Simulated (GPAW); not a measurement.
Runs of GPAW 26.7.0 on NdN. Symmetry: Fm-3m, No. 225, cubic system. Conventional cell: a = 5.132 Å, b = 5.132 Å, c = 5.132 Å, α = 90.00°, β = 90.00°, γ = 90.00°. Nd (site symmetry m-3m) has 6 N at 2.57 Å as nearest neighbours. N (site symmetry m-3m) has 6 Nd at 2.57 Å as nearest neighbours. 

```csv
level,gap on the mesh (eV),pressure (GPa),moment (μB),relaxed volume (Å³/atom)
PBE+D3(BJ)+ATM,none,-0.1,2.99,15.68
PBE,none,0.0,2.99,(a)
PBE+D3M(BJ),none,-0.2,2.88,13.49
PBE+D3(BJ),none,-0.1,2.99,15.62
PBE+D3,none,-0.1,2.99,(b)
PBE+D3(op),none,0.0,2.99,15.81
```

Alike in all rows: task relaxation of cell and atoms; potentials or basis GPAW PAW data sets (gpaw-data 1.2.1), pw; spin collinear, ferromagnetic start; cell relaxed; k mesh 8 × 8 × 8; cutoff (eV) 800; smearing fermi-dirac 0.05 eV.

Estimate the missing entries.

(a) 16.04; (b) 15.64.

Caveats: one-centre terms of the f shell are cut off; the magnetic or orbital state may not be the lowest; each step starts from the last one's moments, so a moment once lost doesn't come back; the real-space grid changes only in steps as the cell moves; spin-orbit coupling is left out, which moves the levels of the heavy elements; without U or exact exchange the f levels are misplaced, which can close gaps and shift moments and volumes; pairwise dispersion overbinds metals, which lowers pressure and volume (some runs).

A k mesh can miss the band edges, and the runs leave out spin-orbit coupling on Nd.

A gap of «none» marks a metal or a gap under the smearing width.

Cost: 6 timed runs behind this (inputs of 2 atoms) took 3 to 4.3 min of wall time each (median 3.1 min), on one thread of Arm Neoverse V2. Of these: PBE cell relaxation, 3 min; PBE+D3 cell relaxation, 3.1 min; PBE+D3(BJ) cell relaxation, 3.1 min. This isn't a like-for-like benchmark. The hosts were shared with other jobs.
